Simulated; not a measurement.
## NbRu under changes of volume

One of the cells (15.210 Å³/atom); the others are scaled copies at fixed shape and fractional positions:

```
CELL_PARAMETERS angstrom
3.00000 0.00000 0.00000
0.00000 3.00000 0.00000
0.00000 0.00000 3.38000
ATOMIC_POSITIONS crystal
Ru 0.50000 0.50000 0.50000
Nb 0.00000 0.00000 0.00000
```

* Program: an electronic-structure code
* Functional: r2SCAN
* Potentials or basis: all-electron LAPW, scalar-relativistic
* Cutoff: 256 eV (chosen from the basis error)
* Basis error allowed: 0.001 eV/atom
* k mesh: 9 × 9 × 8
* Occupations: fermi-dirac, width 0.05 eV
* Spin: no spin polarisation

```tsv
volume (Å³/atom)	energy over the lowest point (meV/atom)	pressure (GPa)
14.297	126.47	29.9
14.602	?	?
14.906	40.85	15.9
15.210	16.69	9.8
15.514	3.40	4.4
15.818	0.00	-0.6
16.123	5.52	-5.0
```

Question: What does the run at 14.602 Å³/atom give?

Answer: Energy over the lowest point 77.04 meV/atom; pressure 22.5 GPa.

Worked out: A Birch-Murnaghan fit of order 3 (a polynomial in V^(-2/3)) to the other rows has its minimum at 15.78 Å³/atom with B0 = V·E''(V) = 248 GPa and B' = 4.0 at fixed shape and positions, which overstates the stiffness. It gives 76.96 meV/atom at 14.602 Å³/atom, against the run's 77.04, and -dE/dV = 22.4 GPa, against 22.5.

Energies are extrapolated to zero smearing.

The runs don't all hold the same shells in valence.

Run times: 7 timed runs behind this (r2SCAN single point; inputs of 2 atoms) took 33 to 39 s of wall time each (median 35 s), on one thread of Arm Neoverse V1. Launch command: `dft run input.yaml --threads 1 --pin off --max-ram 3072MiB --backend cpu --events-out ev --progress --plain --runs-dir out`. The hosts were shared with other jobs. The program was a development build.
